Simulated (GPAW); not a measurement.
Runs of GPAW 26.7.0 on Zr. Symmetry: P6_3/mmc, No. 194, hexagonal system. The conventional cell has a = 3.232 Å, b = 3.232 Å, c = 5.147 Å, α = 90.00°, β = 90.00°, γ = 120.00°. Zr (site symmetry -6m2) is surrounded by 12 Zr at 3.18 to 3.23 Å. 

```tsv
task	level	potentials or basis	spin	cell	k mesh	smearing	band path	band points	spin axis theta (degrees)	spin axis phi (degrees)	soc after scf	gap on the mesh (eV)	pressure (GPa)	relaxed volume (Å³/atom)
single point	PBE	GPAW PAW data sets (gpaw-data 1.2.1), pw	off	as given	9 × 9 × 5	gaussian 0.027 eV	-	-	-	-	-	none	0.2	-
band structure	PBE	PAW data sets generated in the run's folder for this functional, pw	off	as given	7 × 7 × 4	fermi-dirac 0.05 eV	GMKGALHA,LM,KH	80	-	-	-	-	0.2	-
relaxation of cell and atoms	BLYP	PAW data sets generated in the run's folder for this functional, pw	off	relaxed	7 × 7 × 4	fermi-dirac 0.05 eV	-	-	-	-	-	none	0.0	24.10
single point	PBE	GPAW PAW data sets (gpaw-data 1.2.1), pw	off	as given	9 × 9 × 5	gaussian 0.028 eV	-	-	-	-	-	none	0.2	-
single point	PBE	GPAW PAW data sets (gpaw-data 1.2.1), pw	off	as given	9 × 9 × 5	gaussian 0.024 eV	-	-	-	-	-	none	0.2	-
band structure	BLYP	PAW data sets generated in the run's folder for this functional, pw	off	as given	9 × 9 × 5	fermi-dirac 0.05 eV	GMKGALHA,LM,KH	80	-	-	-	-	3.2	-
relaxation of cell and atoms	BLYP+D3(BJ)	PAW data sets generated in the run's folder for this functional, pw	off	relaxed	9 × 9 × 5	fermi-dirac 0.05 eV	-	-	-	-	-	none	-0.2	(a)
relaxation of cell and atoms	PBEsol+D3	PAW data sets generated in the run's folder for this functional, pw	off	relaxed	8 × 8 × 5	fermi-dirac 0.05 eV	-	-	-	-	-	none	-0.1	(b)
band structure	PBE	GPAW PAW data sets (gpaw-data 1.2.1), pw	off	as given	9 × 9 × 5	fermi-dirac 0.05 eV	GMKGALHA,LM,KH	80	-	-	-	-	0.1	-
relaxation of cell and atoms	PBEsol+D3(BJ)+ATM	PAW data sets generated in the run's folder for this functional, pw	off	relaxed	8 × 8 × 5	fermi-dirac 0.05 eV	-	-	-	-	-	none	-0.1	21.60
relaxation of cell and atoms	RPBE+D3(BJ)	the program's PAW data sets (release 1.2.1) made for this functional, pw	off	relaxed	9 × 9 × 5	fermi-dirac 0.05 eV	-	-	-	-	-	none	0.0	17.34
```

Alike in all rows: cutoff (eV) 600.

**Question.** Estimate the missing entries.

**Answer.** (a) 21.76; (b) 21.71.

Caveats: the real-space grid changes only in steps as the cell moves (some runs); pairwise dispersion overbinds metals, which lowers pressure and volume (some runs); the volume moved by over 15 % at a fixed basis, so the end points are rough (some runs); the volume moved by -26 % from the deposited cell, more than functionals usually miss (some runs).

A k mesh can miss the band edges, and the runs leave out spin-orbit coupling on Zr.

A gap of «none» marks a metal or a gap under the smearing width.

Not every run made on this cell is shown here.

Run times: 11 timed runs behind this (inputs of 2 atoms) took 21 s to 4.1 min of wall time each (median 73 s), on one thread of various Arm Neoverse and Intel Xeon processors. Of these: PBE single point (3 runs), 21 to 22 s each; PBE band structure (2 runs), 32 to 50 s each; BLYP band structure, 73 s; BLYP cell relaxation, 2.3 min; RPBE+D3(BJ) cell relaxation, 2.5 min; BLYP+D3(BJ) cell relaxation, 4.1 min. This isn't a like-for-like benchmark. The hosts were shared with other jobs.
